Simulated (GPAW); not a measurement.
Input of a GPAW 26.7.0 run:

run.py

```python
from ase.calculators.mixing import SumCalculator
from ase.filters import FrechetCellFilter
from ase.io import read, write
from ase.optimize import BFGS
from dftd4.ase import DFTD4
from gpaw import GPAW, PW

atoms = read('POSCAR')

calc = GPAW(mode=PW(600),
            xc='PBE',
            kpts={'size': (8, 8, 8), 'gamma': True},
            occupations={'name': 'fermi-dirac', 'width': 0.05},
            nbands=18,
            convergence={'density': 1e-05, 'forces': 0.0001},
            maxiter=150,
            txt='gpaw.txt')
atoms.calc = SumCalculator([calc, DFTD4(method='pbe')])
opt = BFGS(FrechetCellFilter(atoms), trajectory='relax.traj', logfile='-')
done = opt.run(fmax=0.01, steps=60)
calc.write('gs.gpw')
write('result.traj', atoms)
print('Converged:', done)
print('Cell:', atoms.cell.cellpar().round(4))
print('Volume:', round(atoms.get_volume(), 4))
print(atoms.get_scaled_positions().round(5))
```

Contents of POSCAR:

```
InAs
1.0
    0.0000000000      3.0180000000      3.0180000000
    3.0180000000      0.0000000000      3.0180000000
    3.0180000000      3.0180000000      0.0000000000
In As
1 1
Direct
    0.0000000000      0.0000000000      0.0000000000
    0.7500000000      0.7500000000      0.7500000000
```

Potentials or basis: GPAW PAW data sets (gpaw-data 1.2.1), pw.

Run with:

```sh
$ OMP_NUM_THREADS=1 python run.py
```

Task: Predict the space group after relaxing (to 0.05 Å).

Result: F-43m (No. 216).

Task: Estimate the band gap on the k mesh.

Result: None (metal or under the smearing width).

Final structure:
```
In As
1.0
     0.00000    3.04992    3.04992
     3.04992    0.00000    3.04992
     3.04992    3.04992    0.00000
In As
1 1
Direct
  0.00000 0.00000 0.00000
  0.75000 0.75000 0.75000
```

Caveat: the real-space grid changes only in steps as the cell moves; this crystal is a semiconductor, whose small gap the functional closes, so the metal is an error of the method. Zero-point motion and thermal expansion aren't in these numbers.

Timing: the PBE+D4 cell relaxation behind this (2 atoms in its input) took 2.9 min on one thread of Arm Neoverse N1. The host was shared with other jobs.
